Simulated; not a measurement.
Runs of the program on LaNiC2. Symmetry: Amm2, No. 38, orthorhombic system. The conventional cell has a = 3.997 Å, b = 4.539 Å, c = 6.119 Å, α = 90.00°, β = 90.00°, γ = 90.00°. Around La (site symmetry mm2) lie 8 C at 2.80 to 2.83 Å and 6 Ni at 3.10 to 3.11 Å. Ni (site symmetry mm2) is surrounded by 4 C at 1.97 to 2.02 Å. C (site symmetry m) has 1 C at 1.36 Å as nearest neighbours. The cell is a database's computed one.

```csv
task,level,U,k mesh,points for each segment of the path,hubbard projectors,double counting,gap on the mesh (eV),pressure (GPa),moment (μB),largest force (eV/Å)
band structure,BLYP,-,7 × 7 × 7,14,-,-,none,7.8,0.00,0.26
phonons,PBEsol,-,5 × 5 × 5,-,-,-,none,-,0.00,-
band structure,PBEsol,-,7 × 7 × 7,14,-,-,none,(a),0.00,0.24
band structure,PBEsol+U,"La f U = 8 eV, Ni d U = 1 eV",7 × 7 × 7,14,ortho-atomic (the default),fll (the default),none,-1.2,0.00,(b)
```

Alike in all rows: potentials or basis built-in PAW; spin collinear, ferromagnetic start; cell as given; cutoff (eV) 420; smearing fermi-dirac 0.05 eV.

Question: Fill in the values left out.

Answer: (a) -3.7; (b) 0.08.

Caveats: the PAW data sets come from PBE, with cores solved anew for the run's functional, which leaves a small shift of forces and pressure; the potentials were made for another functional, which shifts forces and pressure (some runs); the magnetic or orbital state may not be the lowest (some runs); the U is typed as a test and isn't derived for this compound (some runs).

A k mesh can miss the band edges, and the runs leave out spin-orbit coupling on La.

A gap of «none» marks a metal or a gap under the smearing width.

Not every run made on this cell is shown here.

Wall-clock times: BLYP band structure (4 atoms), 30 s; PBEsol+U band structure (4 atoms), 39 s; PBEsol band structure (4 atoms), 40 s; PBEsol phonon run, 43 s. They ran on 2 threads of various Arm Neoverse and Intel Xeon processors. Launch command of the longest: `dft run input.yaml --threads 2 --pin off --max-ram 5632MiB --backend cpu --events-out ev --progress --plain --runs-dir out`. This isn't a like-for-like benchmark. The hosts were shared, and the program was a development build.
